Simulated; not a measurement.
# Calculated electric field gradients for Na3YCl6

The cell is a refined structure from the COD whose atoms were relaxed with PBE, the cell held.

Space group P2_1/c (No. 14); a = 6.8558, b = 7.2550, c = 12.1574 Å, β = 123.45°.

| site | Wyckoff | site symmetry | x | y | z |
| --- | --- | --- | --- | --- | --- |
| Na1 | 4e | 1 | 0.2876 | 0.5791 | 0.7600 |
| Na5 | 2b | -1 | 0.5000 | 0.0000 | 0.0000 |
| Y | 2c | -1 | 0.0000 | 0.5000 | 0.0000 |
| Cl9 | 4e | 1 | 0.9036 | 0.4333 | 0.7603 |
| Cl13 | 4e | 1 | 0.2505 | 0.1942 | 0.0806 |
| Cl17 | 4e | 1 | 0.3811 | 0.6801 | 0.0658 |

One atom of each set is listed.

All values are calculated (DFT, PBE, plane waves and PAW, scalar-relativistic, 420 eV cutoff, Γ-centred 5×4×3 k-points, Fermi–Dirac smearing 0.02 eV), not measured.

Conventions: |V_zz| ≥ |V_yy| ≥ |V_xx|, η = (V_xx − V_yy)/V_zz, C_Q = eQV_zz/h.

23Na: I = 3/2, Q = 104.0 mb; ³⁵Cl: I = 3/2, Q = -81.12 mb. Quadrupole moments are those of Pyykkö's year-2017 table.

Question: What field gradients does the calculation give at each kind of site?

Answer: 

| site | atoms | first shell | V_xx, V_yy, V_zz (10²¹ V/m²) | η | C_Q (MHz) |
| --- | --- | --- | --- | --- | --- |
| Na1 | 4 | 7 Cl at 2.81–3.48 Å; also 1 Cl at 3.82 Å | 0.093, 0.44, -0.53 | 0.65 | -1.34 |
| Na5 | 2 | 6 Cl at 2.72–2.87 Å | -0.086, -0.26, 0.35 | 0.51 | 0.878 |
| Y | 2 | 6 Cl at 2.62–2.65 Å | -0.035, -1.30, 1.34 | 0.95 | – |
| Cl9 | 4 | 1 Y at 2.65 Å, 3 Na at 2.83–2.87 Å | 0.12, 3.37, -3.49 | 0.93 | 6.85 |
| Cl13 | 4 | 1 Y at 2.64 Å, 3 Na at 2.78–3.12 Å | -1.37, -2.86, 4.23 | 0.35 | -8.30 |
| Cl17 | 4 | 1 Y at 2.62 Å, 2 Na at 2.72–2.81 Å; also 1 Na at 3.27 Å | -1.10, -2.09, 3.19 | 0.31 | -6.26 |

At Cl13 and Cl17 V_zz points along its shortest bond, to Y (within 11°) in each case.

Y has no stable isotope with a ground-state quadrupole moment in the table, so no C_Q is given.

Without spin–orbit coupling (the program notes it for Y) the gradients can shift by some per cent, and by up to a factor of two, as the program warns. Where η is near 1 the sign of V_zz means little.

Timing: a run of the calculation behind this (20 atoms in its input) took 4.2 min on one thread of Arm Neoverse V2. The command was `dft run input.yaml --threads 1 --pin off --max-ram 3072MiB --backend cpu --events-out ev --progress --plain --runs-dir out`. The host was shared, and the program was a development build.
